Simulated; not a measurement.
The calculation used DFT PBE, scalar-relativistic, plane waves, PAW, and for the lanthanide a 4f-in-core norm-conserving potential. All cells share a 770 eV cutoff and Γ-centred k meshes spaced at most about 0.3 Å⁻¹ (about 0.25 or finer for metals, 2π included). No spin polarisation.

Each guess is relaxed in cell and atoms at zero pressure, on a coarse mesh first where it starts far from rest and then on a converged one. The steps can't lower the symmetry of the start, but it can rise. Energies are static (0 K, no zero-point motion).

Two unrelaxed guesses for ErZn:

A.

```
Er Zn
1.0
     3.30559    0.00000    0.00000
    -1.65280    2.86273    0.00000
     0.00000    0.00000    5.21262
Er Zn
1 1
Cartesian
  1.6528 0.9542 2.6063
  0.0000 1.9085 0.0000
```

B.

```
Er Zn
1.0
     2.43139    1.40376    2.01129
    -2.43139    1.40376    2.01129
     0.00000   -2.80753    2.01129
Er Zn
1 1
Direct
  0.50000 0.50000 0.50000
  0.00000 0.00000 0.00000
```

Question: Which guess leads to the lower structure, and by how much?

Answer: B ends lower, by 0.30 eV/atom. A: P-6m2 at 24.7 Å³/atom → P-6m2 at 23.8 Å³/atom; B: R-3m at 20.6 Å³/atom → Pm-3m (caesium chloride type) at 21.9 Å³/atom. Counting all near atoms (those within 1.25 times the shortest distance at each site; a plus sign parts nearer from farther groups), the end of A has Er 6+6, Zn 6+6 and the end of B has Er 8+6, Zn 8+6. End of A. Conventional cell: a = 3.473 Å, c = 4.566 Å. Er is surrounded by 6 Zn at 3.04 Å and 6 Er at 3.47 Å; Zn has 6 Er at 3.04 Å and 6 Zn at 3.47 Å. End of B. Conventional cell: a = 3.526 Å. Er is surrounded by 8 Zn at 3.05 Å and 6 Er at 3.53 Å; Zn has 8 Er at 3.05 Å and 6 Zn at 3.53 Å.

Ends held by symmetry can be saddle points.

The lanthanide is trivalent by construction, without f bands, f moments or other valences.
